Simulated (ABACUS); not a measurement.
# YN (F-43m) in ABACUS: single point with PBE+U

Aim: the single point of YN with PBE+U.

Everything below comes from runs of ABACUS 3.10.1. Logs are shortened: lines on timing, memory, paths and dates and some standing lists are left out, and cuts for length are marked.

## (1) Starting point

Symmetry: F-43m, No. 216, cubic system. The conventional cell has a = 5.296 Å, b = 5.296 Å, c = 5.296 Å, α = 90.00°, β = 90.00°, γ = 90.00°. Around Y (site symmetry -43m) lie 4 N at 2.29 Å. Around N (site symmetry -43m) lie 4 Y at 2.29 Å.

The cell comes from a database or a generator and needn't be the stable form of this composition.

## (2) Single point, PBE+U

INPUT

```
INPUT_PARAMETERS
suffix              YN
calculation         scf
basis_type          lcao
pseudo_dir          ./
orbital_dir         ./
latname             fcc
symmetry            -1
dft_functional      pbe
ecutwfc             100
pseudo_rcut         7
nspin               1
nbands              12
ks_solver           genelpa
smearing_method     fd
smearing_sigma      0.00367493
scf_thr             1e-06
scf_nmax            120
mixing_type         broyden
mixing_beta         0.2
cal_force           1
cal_stress          1
dft_plus_u          1
orbital_corr        2 -1
hubbard_u           8 0
mixing_restart      0.0005
mixing_dmr          1
out_mul             1
out_chg             1
```

STRU

```
ATOMIC_SPECIES
Y 88.9058 Y.upf
N 14.0070 N.upf

NUMERICAL_ORBITAL
Y_confined-atom_8au_3s2p2d1f.orb
N_confined-atom_6au_2s2p1d.orb

LATTICE_CONSTANT
10.0079630999

ATOMIC_POSITIONS
Direct

Y
0.0
1
0.0000000000 0.0000000000 0.0000000000 1 1 1

N
0.0
1
0.7500000000 0.7500000000 0.7500000000 1 1 1
```

KPT

```
K_POINTS
0
Gamma
4 4 4 0 0 0
```

Potentials or basis: PseudoDojo NC SR 0.4.1 PBE standard, DZP LCAO (the cutoffs set its grid).

Started as:

```sh
OMP_NUM_THREADS=1 mpirun -np 4 abacus > log
```

running log:

```text
ABACUS v3.10.1

               Atomic-orbital Based Ab-initio Computation at UStc

 ------------------------------------------------------------------------------------

 READING GENERAL INFORMATION
                           global_out_dir = OUT.YN/
                           global_in_card = INPUT
                               pseudo_dir = ./
                              orbital_dir = ./
                                    DSIZE = 4
                                    GSIZE = 1

 READING UNITCELL INFORMATION
                                    ntype = 2
                  lattice constant (Bohr) = 10.008
              lattice constant (Angstrom) = 5.29598

 READING ATOM TYPE 1
                               atom label = Y
                      L=0, number of zeta = 3
                      L=1, number of zeta = 2
                      L=2, number of zeta = 2
                      L=3, number of zeta = 1
             number of atom for this type = 1

 READING ATOM TYPE 2
                               atom label = N
                      L=0, number of zeta = 2
                      L=1, number of zeta = 2
                      L=2, number of zeta = 1
             number of atom for this type = 1

                        TOTAL ATOM NUMBER = 2
DIRECT COORDINATES
    atom                   x                   y                   z     mag                  vx                  vy                  vz
taud_Y1            0.0000000000        0.0000000000        0.0000000000  0.0000        0.0000000000        0.0000000000        0.0000000000
taud_N1            0.7500000000        0.7500000000        0.7500000000  0.0000        0.0000000000        0.0000000000        0.0000000000

                          Volume (Bohr^3) = 250.598
                             Volume (A^3) = 37.1347

 Lattice vectors: (Cartesian coordinate: in unit of a_0)
                 -0.5                  +0                +0.5
                   +0                +0.5                +0.5
                 -0.5                +0.5                  +0
 Reciprocal vectors: (Cartesian coordinate: in unit of 2 pi/a_0)
                   -1                  -1                  +1
                   +1                  +1                  +1
                   -1                  +1                  -1
 The esolver type has been set to : ksdft_lcao

                PAO radial cut off (Bohr) = 7

 Read in pseudopotential file is Y.upf
                     pseudopotential type = NC
          exchange-correlation functional = PBE
                 nonlocal core correction = 1
                        valence electrons = 11
                                     lmax = 2
                           number of zeta = 4
                     number of projectors = 6
                           L of projector = 0
                           L of projector = 0
                           L of projector = 1
                           L of projector = 1
                           L of projector = 2
                           L of projector = 2
                PAO radial cut off (Bohr) = 7

 Read in pseudopotential file is N.upf
                     pseudopotential type = NC
          exchange-correlation functional = PBE
                 nonlocal core correction = 1
                        valence electrons = 5
                                     lmax = 1
                           number of zeta = 2
                     number of projectors = 4
                           L of projector = 0
                           L of projector = 0
                           L of projector = 1
                           L of projector = 1
     initial pseudo atomic orbital number = 14

 SETUP THE ELECTRONS NUMBER
             electron number of element Y = 11
       total electron number of element Y = 11
             electron number of element N = 5
       total electron number of element N = 5
            AUTOSET number of electrons:  = 16
                           occupied bands = 8
                                   NLOCAL = 39
                                   NBANDS = 12
                                   NBANDS = 12
                                   NLOCAL = 39

%%%%%%%%%%%%%%%%%%%%%%%%%%%%%%%%%%%%%%%%%%%%%%%%%%%%%%%%%%%%%%%%%%%%%%%%%%%%%%%%%%%%%%%%%%%%%%%%%%%%%%%%%%
 Warning: the number of valence electrons in pseudopotential > 3 for Y: [Kr] 4d1 5s2
 Pseudopotentials with additional electrons can yield (more) accurate outcomes, but may be less efficient.
[... 18 lines left out ...]
        2            346           8456
        3            345           8456
        4            346           8456
 --------------- sum -------------------
        4           1381          33823
                            number of |g| = 336
                                  max |g| = 1012
                                  min |g| = 3

----------- Double Check Mixing Parameters Begin ------------
mixing_type: broyden
mixing_beta: 0.2
mixing_gg0: 1
mixing_gg0_min: 0.1
mixing_ndim: 8
----------- Double Check Mixing Parameters End ------------

 SETUP K-POINTS
                                    nspin = 1
                   Input type of k points = Monkhorst-Pack(Gamma)
                                   nkstot = 64
K-POINTS DIRECT COORDINATES
 KPOINTS    DIRECT_X    DIRECT_Y    DIRECT_Z  WEIGHT
       1  0.00000000  0.00000000  0.00000000  0.0156
       2  0.25000000  0.00000000  0.00000000  0.0156
       3  0.50000000  0.00000000  0.00000000  0.0156
       4  0.75000000  0.00000000  0.00000000  0.0156
       5  0.00000000  0.25000000  0.00000000  0.0156
       6  0.25000000  0.25000000  0.00000000  0.0156
[... 22 lines left out ...]
      29  0.00000000  0.75000000  0.25000000  0.0156
      30  0.25000000  0.75000000  0.25000000  0.0156
[... 34 further k points ...]

           k-point number in this process = 64
       minimum distributed K point number = 64

[... K-POINTS CARTESIAN COORDINATES: 64 rows ...]

[... K-POINTS DIRECT COORDINATES: 64 rows ...]

 SETUP PLANE WAVES FOR WAVE FUNCTIONS
     energy cutoff for wavefunc (unit:Ry) = 100
              fft grid for wave functions = [ 45, 45, 45 ]
                    number of plane waves = 5577
                         number of sticks = 421

 PARALLEL PW FOR WAVE FUNCTIONS
     PROC   COLUMNS(POT)             PW
        1            105           1394
        2            105           1394
        3            106           1395
        4            105           1394
 --------------- sum -------------------
        4            421           5577

 SET NONLOCAL PSEUDOPOTENTIAL PROJECTORS
 SET NONLOCAL PSEUDOPOTENTIAL PROJECTORS
 max number of nonlocal projetors among all species is 6

 -------------------------------------------
 SELF-CONSISTENT
 -------------------------------------------

 SETUP SEARCHING RADIUS FOR PROGRAM TO SEARCH ADJACENT ATOMS
                  longest orb rcut (Bohr) = 8
   longest nonlocal projector rcut (Bohr) = 1.62
                     search radius (Bohr) = 19.2
              searching radius is (Bohr)) = 19.2
         searching radius unit is (Bohr)) = 10
                         PeriodicBoundary = 1
                        Radius(unit:lat0) = 1.92
                                   glayer = [ 5, 5, 5 ]
                             glayer_minus = [ 4, 4, 4 ]

Find the coordinate range of the input atom(unit:lat0).
                                  min_tau = [ -4.75, -4, -4 ]
                                  max_tau = [ 4, 4.75, 4.75 ]
                                BoxNumber = [ 9, 9, 9 ]

 SETUP EXTENDED REAL SPACE GRID FOR GRID INTEGRATION
                          real space grid = [ 45, 45, 45 ]
                 big cell numbers in grid = [ 15, 15, 15 ]
             meshcell numbers in big cell = [ 3, 3, 3 ]
                        extended fft grid = [ 21, 21, 21 ]
                dimension of extened grid = [ 58, 58, 58 ]
                            UnitCellTotal = 125
              Atom number in sub-FFT-grid = 2
    Local orbitals number in sub-FFT-grid = 39
                                ParaV.nnr = 28422
                                 init_chg = atomic

 LCAO ALGORITHM --------------- ION=   1  ELEC=   1--------------------------------
//=========================L(S)DA+U===========================//
atom_type=0  L=2  chi=0    U=8eV
Local occupation matrices
atoms  0
L  2
zeta  0
eigenvalues  0
  0.00000000  0.00000000  0.00000000  0.00000000  0.00000000  0.00000000
//=======================================================//
[... 261 lines left out ...]
 Density error is 0.000000398864
----------------------------------------------------------
     Energy           Rydberg                 eV
----------------------------------------------------------
 E_KohnSham     -102.3765539616      -1392.9044754829
 E_KS(sigma->0) -102.3765539606      -1392.9044754680
 E_Harris       -102.3765542450      -1392.9044793388
 E_band         -7.2688606131        -98.8979223056
 E_one_elec     -22.8358212037       -310.6972868790
 E_Hartree      18.2421431070        248.1970899861
 E_xc           -22.0921378839       -300.5789562231
 E_Ewald        -75.7000012851       -1029.9513560847
 E_entropy(-TS) -0.0000000022        -0.0000000297
 E_descf        0.0000000000         0.0000000000
 E_exx          0.0000000000         0.0000000000
 E_Fermi        0.7165415960         9.7490485590
----------------------------------------------------------

 charge density convergence is achieved
 final etot is -1392.90447548285 eV
 EFERMI = 9.74904855903 eV

 STATE ENERGY(eV) AND OCCUPATIONS    NSPIN == 1
 1/64 kpoint (Cartesian) = 0.00000 0.00000 0.00000 (1067 pws)
       1     -32.695747       0.031250
       2     -12.500365       0.031250
       3     -12.500365       0.031250
       4     -12.500365       0.031250
       5      -2.964214       0.031250
       6       7.776566       0.031250
       7       7.776566       0.031250
       8       7.776566       0.031250
       9      10.467794       0.000000
      10      16.072748       0.000000
      11      16.072748       0.000000
      12      18.224678       0.000000
[... 57 lines left out ...]
 6/64 kpoint (Cartesian) = 0.00000 0.00000 0.50000 (1046 pws)
       1     -32.665740       0.031250
       2     -12.797369       0.031250
       3     -12.587511       0.031250
       4     -12.587511       0.031250
       5      -2.398598       0.031250
       6       6.637245       0.031250
       7       8.271666       0.031250
       8       8.271666       0.031250
       9      12.493271       0.000000
      10      13.930595       0.000000
      11      16.903832       0.000000
      12      18.741463       0.000000

[... levels at 58 further k points ...]

 correction force for each atom along direction 1 is 0.000000
 correction force for each atom along direction 2 is 0.000000
 correction force for each atom along direction 3 is 0.000000
------------------------------------------------------------------------------------------
 TOTAL-FORCE (eV/Angstrom)
------------------------------------------------------------------------------------------
                        Y1         0.0000000000         0.0000000000         0.0000000000
                        N1         0.0000000000         0.0000000000         0.0000000000
------------------------------------------------------------------------------------------

----------------------------------------------------------------
 TOTAL-STRESS (KBAR)
----------------------------------------------------------------
       110.4640247476         0.0000000000         0.0000000000
         0.0000000000       110.4640247475        -0.0000000000
         0.0000000000        -0.0000000000       110.4640247474
----------------------------------------------------------------
 TOTAL-PRESSURE: 110.464025 KBAR

 --------------------------------------------
 !FINAL_ETOT_IS -1392.9044754828548776 eV
 --------------------------------------------
```

Run time: 9.4 s. Hardware: 4 MPI ranks of Intel Xeon Platinum 8488C (Sapphire Rapids), shared host; peak memory 0.44 GiB.

Results:

* Free energy: -1392.9045 eV
* Pressure: 11.0 GPa
* Band gap on the k mesh: 1.56 eV, indirect (least direct gap 2.39 eV)
* Mulliken charges: Y +0.97; N -0.97 e

Levels at points of the mesh, in eV from the valence-band top:
| k point | band 6 | band 7 | band 8 | band 9 | band 10 | band 11 |
| --- | --- | --- | --- | --- | --- | --- |
| (0.00, 0.00, 0.00) | -1.13 | -1.13 | -1.13 | 1.56 | 7.16 | 7.16 |
| (0.50, 0.00, 0.00) | -1.81 | -0.71 | -0.71 | 4.69 | 6.51 | 6.91 |
| (0.00, 0.50, 0.00) | -1.81 | -0.71 | -0.71 | 4.69 | 6.51 | 6.91 |
| (0.50, 0.50, 0.00) | -2.51 | -0.01 | -0.01 | 2.39 | 5.75 | 8.83 |
| (0.00, 0.00, 0.50) | -1.81 | -0.71 | -0.71 | 4.69 | 6.51 | 6.91 |
| (0.50, 0.00, 0.50) | -2.51 | -0.01 | -0.01 | 2.39 | 5.75 | 8.83 |
| (0.00, 0.50, 0.50) | -2.51 | -0.01 | -0.01 | 2.39 | 5.75 | 8.83 |
| (0.50, 0.50, 0.50) | -1.81 | -0.71 | -0.71 | 4.69 | 6.51 | 6.91 |

Eigenvalues of the final occupation matrices:
```tsv
site	spin	trace	eigenvalues
atom 1 Y	1	0.27	0.03 0.03 0.07 0.07 0.07
```

Caveat: the k mesh is coarse (spacing up to 0.51 Å⁻¹), so the values aren't converged; the atomic orbitals were generated for these runs and aren't a published set; Mulliken charges move with the basis; the basis of atomic orbitals isn't converged, which shifts pressures, moduli and gaps.
